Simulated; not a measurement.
# EuAl2Ge2 (P-3m1): further runs

The runs below take EuAl2Ge2 through relaxation of cell and atoms, single point, with revPBE+D4, BLYP+D3(BJ), BLYP+D4, PBE.

Everything below comes from runs of the program. Logs are shortened: lines on timing, memory, paths and dates and some standing lists are left out, and cuts for length are marked.

### Step 1. The structure

It takes space group P-3m1 (No. 164, trigonal). The conventional cell has a = 4.214 Å, b = 4.214 Å, c = 7.320 Å, α = 90.00°, β = 90.00°, γ = 120.00°. Around Eu (site symmetry -3m) lie 6 Ge at 3.13 Å and 6 Al at 3.60 Å. Ge (site symmetry 3m) has 4 Al at 2.53 to 2.71 Å as nearest neighbours. Around Al (site symmetry 3m) lie 4 Ge at 2.53 to 2.71 Å.

### Step 2. Relaxation of cell and atoms, revPBE+D4, collinear spin, ferromagnetic start

input.yaml reads:

```yaml
crystal:
  lattice:
    - [4.214, 0.0, 0.0]
    - [-2.107, 3.6494310515, 0.0]
    - [0.0, 0.0, 7.32]
  atoms:
    - { symbol: Eu, position: [0.0, 0.0, 0.0], spin: 7.0 }
    - { symbol: Ge, position: [0.6666666667, 0.3333333333, 0.7316] }
    - { symbol: Ge, position: [0.3333333333, 0.6666666667, 0.2684] }
    - { symbol: Al, position: [0.6666666667, 0.3333333333, 0.3617] }
    - { symbol: Al, position: [0.3333333333, 0.6666666667, 0.6383] }
hamiltonian:
  xc: revpbe
  pseudopotentials: { kind: paw }
  dispersion: d4
magnetization:
  spin_polarized: true
kpoints:
  mp_grid: { grid: [7, 7, 4] }
scf:
  occupations: { method: fermi_dirac, width: 0.05 }
output:
  forces: true
  stress: true
relax:
  f_tol: 0.01
  max_steps: 40
  cell: { stress_tol: 0.05 }
```

Potentials or basis: built-in PAW.

On the command line:

```
dft run input.yaml --threads 2 --pin off --max-ram 5632MiB --backend cpu --events-out ev --progress --plain --runs-dir out
```

Standard output:

```text
Warning: RAYON_NUM_THREADS=2 ignored (pool sized by the plan → 2); use --threads N
Engine: dft, x86_64-unknown-linux-gnu
Pseudopotentials: kind: paw
Pseudopotential: Eu, paw, valence charge 17, recommended cutoff 420 eV (normal), Eu.paw
Pseudopotential: Ge, paw, valence charge 14, recommended cutoff 420 eV (normal), Ge.paw
Pseudopotential: Al, paw, valence charge 3, recommended cutoff 420 eV (normal), Al.paw
Functional definition: revPBE
  parameter kappa = 1.245
  parameter beta = 0.06672455060314922
  exchange = pbe_x(kappa = kappa, mu = beta*pi^2/3)
  correlation = pbe_c(beta = beta)
Crystal: 5 atoms, lattice volume = 112.572 Å³
Basis set: ecut = 420 eV, 2203 PW (Γ), exchange–correlation on 60×60×100 points (8 copies of the dense FFT grid, shifted against one another)
Bands: 35, of which v1, the nominal top of the filled ones, is band 26 counted from 1 (25 counted from 0)
Symmetry: 12 space group operations
Space group: P-3m1 (ITA 164), of the structure as read, at distance tolerance 4.8e-5 Å
Magnetic group: BNS 164.85 (UNI 1315), of the structure as read, at distance tolerance 4.8e-5 Å
k-points: 28 of 196
Non-local potential: Eu, projectors of the file, l = 0: 3, l = 1: 2, l = 2: 2, l = 3: 3
Non-local potential: Ge, projectors of the file, l = 0: 2, l = 1: 2, l = 2: 3, l = 3: 1
Non-local potential: Al, projectors of the file, l = 0: 2, l = 1: 2, l = 2: 1
PAW form: soft (Blöchl's): semilocal exchange-correlation on the pseudo side does not see the compensation charge
PAW frozen core: Eu, regenerated for the run's functional, and the local potential with it (the file was generated under x = pbe(κ = 0.804, μ = 0.2195149727645171), c = pbe(β = 0.06672455060314922))
PAW frozen core: Ge, regenerated for the run's functional, and the local potential with it (the file was generated under x = pbe(κ = 0.804, μ = 0.2195149727645171), c = pbe(β = 0.06672455060314922))
PAW frozen core: Al, regenerated for the run's functional, and the local potential with it (the file was generated under x = pbe(κ = 0.804, μ = 0.2195149727645171), c = pbe(β = 0.06672455060314922))
PAW one-centre angular grid: Eu, 590 points (default); XC on 64 Gauss nodes
PAW one-centre angular grid: Ge, 590 points (default); XC on 64 Gauss nodes
PAW one-centre angular grid: Al, 110 points (default); XC on 64 Gauss nodes
Initial density: superposition of atomic densities (chi_scale 0.1, normalization cell)
Starting moments: Σ|m| = 7 μB on 1 of 5 sites
Initial wavefunctions: pseudopotential atomic-orbital guess
Functional: x = revpbe(κ = 1.245, μ = 0.2195149727645171), c = pbe(β = 0.06672455060314922)
iter 1 solved again at ethr=2.87e-3 eV; its pass at ethr=3.10e-3 eV (dr2=1.46e0 eV) is discarded
SCF iter   1: F=—  HF=-18455.371487 eV  |F-HF|=—  |Δ(HF+E_count)|=         —  Δρ=2.68e-2 (↑2.68e-2 ↓1.94e-2)  dr2=1.46e0  dr2_m=3.08e-1  M=6.771 μB ∫|m|=6.928 μB  β_m=0.30  ethr=2.87e-3  ⟨swp⟩=1.0  Hψ=10776  notcnv=0
Mixer restart at iter 1: flushing history
preconditioner: auto → Kerker (q_TF=auto, 2.391 Å⁻¹)  [metal: Δε(μ)=0.019 eV  Ē_g=17.051 eV  σ=0.050 eV  W_gap=0.10  n_scr=22 (ndim 8)  ℏωp=24.5 eV  f_vac=0.000  D(μ)=5.53/eV (n_scr^D=36)]
spin=Collinear: Kerker preconditioning applied to the charge; magnetization (m = ρ↑ − ρ↓) channel mixes plain (no charge-response kernel on spin).
SCF iter   2: F=—  HF=-18455.560158 eV  |F-HF|=—  |Δ(HF+E_count)|=   1.89e-1  Δρ=1.88e-2 (↑1.88e-2 ↓1.48e-2)  dr2=9.37e-1  dr2_m=1.42e-1  M=6.777 μB ∫|m|=6.939 μB  β_m=0.63  ethr=2.87e-3  ⟨swp⟩=2.2  Hψ=2645  notcnv=0
SCF iter   3: F=—  HF=-18455.813589 eV  |F-HF|=—  |Δ(HF+E_count)|=   2.53e-1  Δρ=1.23e-2 (↑1.23e-2 ↓3.71e-3)  dr2=2.64e-1  dr2_m=3.74e-2  M=6.831 μB ∫|m|=7.050 μB  β_m=0.59  ethr=1.84e-3  ⟨swp⟩=2.8  Hψ=3251  notcnv=0  defer=4
[... 80 lines left out ...]
SCF 5 converged in 10 iterations: F = -18456.075083 eV  dr2 = 1.15e-11
relax step   5: F+E_penalty+E_count = -18456.07508267 eV  Δ(F+E_penalty+E_count) = +1.400e-3 eV  max|allowed force component| = 3.282e-3 eV/Å  Δτ_max = 0.0000 Å  P = -0.018 GPa  Ω = 107.583 Å³  stress off target by 1.92e-2 GPa  SCF on the basis re-selected at this cell (its energy is not comparable with the rows above)  (10 SCF iters)
basis re-selected at this cell: Δ(F+E_penalty+E_count) = +1.400e-3 eV, ΔP = -0.010 GPa vs the last step (what re-selecting the basis moved, of the pressure what is left beyond the Pulay correction that the steps carried, after the strain that the cell walked since its last selection, with what the two solves' SCF thresholds leave and, on support functions, any second-order correction that the steps lacked; it is no measure of the basis error at this ecutwfc). The dense FFT grid was sized anew with the basis: this SCF ran on 30×30×48 points, the steps before it on 30×30×50, so part of this shift can come from that change (see relax.cell in the input reference). This SCF's stress stands 1.92e-2 GPa from its target on what of the cell is left free (relax.cell.stress_tol is 5.00e-2 GPa) and its largest allowed force component is 3.28e-3 eV/Å (relax.f_tol is 1.00e-2 eV/Å): within both
SCF converged after 10 iterations
Magnetization: 6.8447 μB (28.9224 up, 22.0776 down)
Absolute magnetization: 7.0679 μB (∫|ρ↑−ρ↓|, with the PAW one-centre terms)
Spin contamination: 0.0637 ħ² per cell (⟨S²⟩ above its minimum at these occupations)
Per-site moments (μB) at R_I (Å): [(6.684877414652326, 1.2556347862671913), (-0.02820435863071093, 1.0487214445162674), (-0.028204358630711548, 1.0487214445162674), (-0.006654016727021025, 1.0487214445162674), (-0.0066540167270210514, 1.0487214445162674)]
Free energy (F): -18456.075083 eV
Harris-Foulkes:  -18456.075083 eV  (|F-HF|=3.64e-12)
Internal energy: -18456.053201 eV  (E = F + TS)
E sigma→0 (E₀):  -18456.064142 eV
Entropy (-TS):   -0.021882 eV (-4.376 meV/atom)
Fermi energy:    9.736014 eV
--- Per-component energies (eV) ---
  E_band       = -251.533535
  E_kinetic    = 627.259798
  E_local      = -7348.298157  (includes V_loc(G=0)·N_el)
  E_nonlocal   = 1320.050077
  E_hartree    = 3195.008766
  E_xc         = -412.551510
  E_vxc        = -395.166212  (∫ρ·V_xc dr)
  E_paw        = -11376.548403  (= ΣΔE_a)
  E_vpaw       = -845.397062  (= ΣTr[D̂ρ^β])
  E_aug_tail   = 0.000687  (compensation charges beyond the density's cutoff)
  E_ewald      = -4458.155463
  E_disp       = -2.437975  (pairwise vdW)
  E_core_change = -0.381021  (= ΣΔE_core)
  E_smearing   = -0.021882  (= −TS)
  E_closure    = -0.000000  (closes the sum)
  Σ components = -18456.075083   (vs F -18456.075083, Δ=0.00e0)
--- Forces (eV/Å), atoms counted from 1 ---
  atom   1  Eu     0.00000000    -0.00000000     0.00000000
  atom   2  Ge     0.00000000    -0.00000000     0.00328159
  atom   3  Ge     0.00000000     0.00000000    -0.00328159
  atom   4  Al     0.00000000    -0.00000000     0.00036647
  atom   5  Al    -0.00000000     0.00000000    -0.00036647
  max |Σ_I F_I| component: 1.85e-17 eV/Å
--- Stress (GPa, compression-positive) ---
       -0.019174       0.000000       0.000000
       -0.000000      -0.019174       0.000000
        0.000000       0.000000      -0.016068
  P = ⅓ Tr σ = -0.0181 GPa (-0.181 kbar)
--- Relaxed structure (4 steps of the walk, 4 accepted, 1 SCFs on fresh bases) ---
  F+E_penalty+E_count = -18456.07508267 eV   max|allowed force component| = 3.282e-3 eV/Å   (the final SCF, on the basis selected at the relaxed cell)
  cell:  # Å, volume = 107.5828 Å³
    - [4.206346446427084, 0.0, 2.2411116596939554e-34]
    - [-2.103173223213542, 3.6428028797242535, 6.642882690202907e-34]
    - [3.892960927638062e-34, 1.557184371055225e-33, 7.021049811682703]
  atoms:
    - { symbol: Eu, position: [6.561719914405557e-35, -2.1109372033024898e-35, -1.1849204070879828e-20] }
    - { symbol: Ge, position: [0.6666666666666666, 0.3333333333333333, 0.7386157925882032] }
    - { symbol: Ge, position: [0.3333333333333333, 0.6666666666666666, 0.26138420741179674] }
    - { symbol: Al, position: [0.6666666666666666, 0.3333333333333333, 0.3685173573175948] }
    - { symbol: Al, position: [0.3333333333333333, 0.6666666666666666, 0.6314826426824051] }
```

It took 21 s on 2 threads of Intel Xeon 6975P-C (Granite Rapids), shared host; peak memory 0.56 GiB.

What came out:

| Quantity | Value |
| --- | --- |
| Free energy | -18456.0751 eV |
| Relaxed volume | 21.52 Å³/atom |
| Relaxed cell | a = 4.206 Å, b = 4.206 Å, c = 7.021 Å, α = 90.00°, β = 90.00°, γ = 120.00° |
| Space group after relaxing (to 0.05 Å) | P-3m1 (No. 164) |
| Energy gained by relaxing | 19.1 meV/atom |
| Ionic steps | 5 |
| Pressure after relaxing | 0.0 GPa |
| Largest force after relaxing | 0.003 eV/Å |
| Net moment | 6.84 μB per cell |
| Absolute moment | 7.07 μB per cell |
| Site moments | Eu +6.68; Ge -0.03; Al -0.01 μB |

Forces in eV/Å, atoms in the order of the input:
```
Eu   0.000  0.000  0.000
Ge   0.000  0.000  0.003
Ge   0.000  0.000 -0.003
Al   0.000  0.000  0.000
Al   0.000  0.000  0.000
```

The path:
```csv
step,energy change (eV),largest force (eV/Å),volume (Å³)
1,0.0000,0.3957,112.57
2,-0.0929,0.0817,106.30
3,-0.0964,0.0328,107.70
4,-0.0967,0.0033,107.58
5,-0.0953,0.0033,107.58
```

Final structure:
```xyz
5
Lattice="4.2063 0.0000 0.0000 -2.1032 3.6428 0.0000 0.0000 0.0000 7.0210" Properties=species:S:1:pos:R:3 pbc="T T T"
Eu    0.0000    0.0000    0.0000
Ge    2.1032    1.2143    5.1859
Ge    0.0000    2.4285    1.8352
Al    2.1032    1.2143    2.5874
Al    0.0000    2.4285    4.4337
```

Caveat: the plane-wave basis is chosen anew once the cell has moved, so the energies of steps on either side of that aren't comparable; spin-orbit coupling is left out, which moves the levels of the heavy elements; without U or exact exchange the f levels are misplaced, which can close gaps and shift moments and volumes; the PAW data sets come from PBE, with cores solved anew for the run's functional, which leaves a small shift of forces and pressure. The state reached can hang on the start; a lower one may exist.

### Step 3. Relaxation of cell and atoms, BLYP+D3(BJ), collinear spin, ferromagnetic start

input.yaml, as its differences from that of step 2:

```diff
@@ -12,5 +12,5 @@
 hamiltonian:
-  xc: revpbe
+  xc: blyp
   pseudopotentials: { kind: paw }
-  dispersion: d4
+  dispersion: d3bj
 magnetization:
```

Potentials or basis: built-in PAW.

On the command line:

```
dft run input.yaml --threads 2 --pin off --max-ram 5632MiB --backend cpu --events-out ev --progress --plain --runs-dir out
```

Wall time 22 s (2 threads of Intel Xeon 6975P-C (Granite Rapids), shared host); peak memory 0.57 GiB.

The run converged. Its results:

```
Free energy                            : -18485.1137 eV
Relaxed volume                         : 21.40 Å³/atom
Relaxed cell                           : a = 4.196 Å, b = 4.196 Å, c = 7.017 Å, α = 90.00°, β = 90.00°, γ = 120.00°
Space group after relaxing (to 0.05 Å) : P-3m1 (No. 164)
Energy gained by relaxing              : 19.0 meV/atom
Ionic steps                            : 5
Pressure after relaxing                : 0.0 GPa
Largest force after relaxing           : 0.004 eV/Å
Net moment                             : 6.84 μB per cell
Absolute moment                        : 7.01 μB per cell
Site moments                           : Eu +6.69; Ge -0.02; Al -0.00 μB
```

Forces on the atoms (eV/Å):
```
Eu   0.000  0.000  0.000
Ge   0.000  0.000  0.004
Ge   0.000  0.000 -0.004
Al   0.000  0.000 -0.002
Al   0.000  0.000  0.002
```

The path:
| step | energy change (eV) | largest force (eV/Å) | volume (Å³) |
| --- | --- | --- | --- |
| 1 | 0.0000 | 0.3456 | 112.57 |
| 2 | -0.0945 | 0.0386 | 105.89 |
| 3 | -0.0967 | 0.0148 | 107.11 |
| 4 | -0.0968 | 0.0041 | 107.01 |
| 5 | -0.0949 | 0.0042 | 107.01 |

Final structure:
```
CELL_PARAMETERS angstrom
4.19640 0.00000 0.00000
-2.09820 3.63419 0.00000
0.00000 0.00000 7.01688
ATOMIC_POSITIONS crystal
Eu 0.00000 0.00000 0.00000
Ge 0.66667 0.33333 0.73660
Ge 0.33333 0.66667 0.26340
Al 0.66667 0.33333 0.36781
Al 0.33333 0.66667 0.63219
```

Caveat: the plane-wave basis is chosen anew once the cell has moved, so the energies of steps on either side of that aren't comparable; spin-orbit coupling is left out, which moves the levels of the heavy elements; without U or exact exchange the f levels are misplaced, which can close gaps and shift moments and volumes; the PAW data sets come from PBE, with cores solved anew for the run's functional, which leaves a small shift of forces and pressure.

### Step 4. Relaxation of cell and atoms, BLYP+D4, collinear spin, ferromagnetic start

input.yaml, as its differences from that of step 3:

```diff
@@ -14,3 +14,3 @@
   pseudopotentials: { kind: paw }
-  dispersion: d3bj
+  dispersion: d4
 magnetization:
```

On the command line:

```
dft run input.yaml --threads 2 --pin off --max-ram 5632MiB --backend cpu --events-out ev --progress --plain --runs-dir out
```

Run time: 20 s. Hardware: 2 threads of Intel Xeon 6975P-C (Granite Rapids), shared host; peak memory 0.57 GiB.

Results (log left out):

- Free energy: -18484.1579 eV
- Relaxed volume: 21.98 Å³/atom
- Relaxed cell: a = 4.230 Å, b = 4.230 Å, c = 7.092 Å, α = 90.00°, β = 90.00°, γ = 120.00°
- Space group after relaxing (to 0.05 Å): P-3m1 (No. 164)
- Energy gained by relaxing: 10.8 meV/atom
- Ionic steps: 5
- Pressure after relaxing: 0.0 GPa
- Largest force after relaxing: 0.004 eV/Å
- Net moment: 6.84 μB per cell
- Absolute moment: 7.02 μB per cell
- Site moments: Eu +6.71; Ge -0.02; Al -0.00 μB

Forces on the atoms (eV/Å):
```
Eu   0.000  0.000  0.000
Ge   0.000  0.000  0.004
Ge   0.000  0.000 -0.004
Al   0.000  0.000 -0.001
Al   0.000  0.000  0.001
```

Step by step:
| step | energy change (eV) | largest force (eV/Å) | volume (Å³) |
| --- | --- | --- | --- |
| 1 | 0.0000 | 0.3355 | 112.57 |
| 2 | -0.0531 | 0.0591 | 109.03 |
| 3 | -0.0550 | 0.0166 | 109.93 |
| 4 | -0.0551 | 0.0041 | 109.88 |
| 5 | -0.0542 | 0.0042 | 109.88 |

Final structure:
```
CELL_PARAMETERS angstrom
4.22970 0.00000 0.00000
-2.11485 3.66303 0.00000
0.00000 0.00000 7.09203
ATOMIC_POSITIONS crystal
Eu 0.00000 0.00000 0.00000
Ge 0.66667 0.33333 0.73544
Ge 0.33333 0.66667 0.26456
Al 0.66667 0.33333 0.36793
Al 0.33333 0.66667 0.63207
```

Caveat: the plane-wave basis is chosen anew once the cell has moved, so the energies of steps on either side of that aren't comparable; spin-orbit coupling is left out, which moves the levels of the heavy elements; without U or exact exchange the f levels are misplaced, which can close gaps and shift moments and volumes; the PAW data sets come from PBE, with cores solved anew for the run's functional, which leaves a small shift of forces and pressure. The state reached can hang on the start; a lower one may exist.

(Part 1 of 2 ends here.)
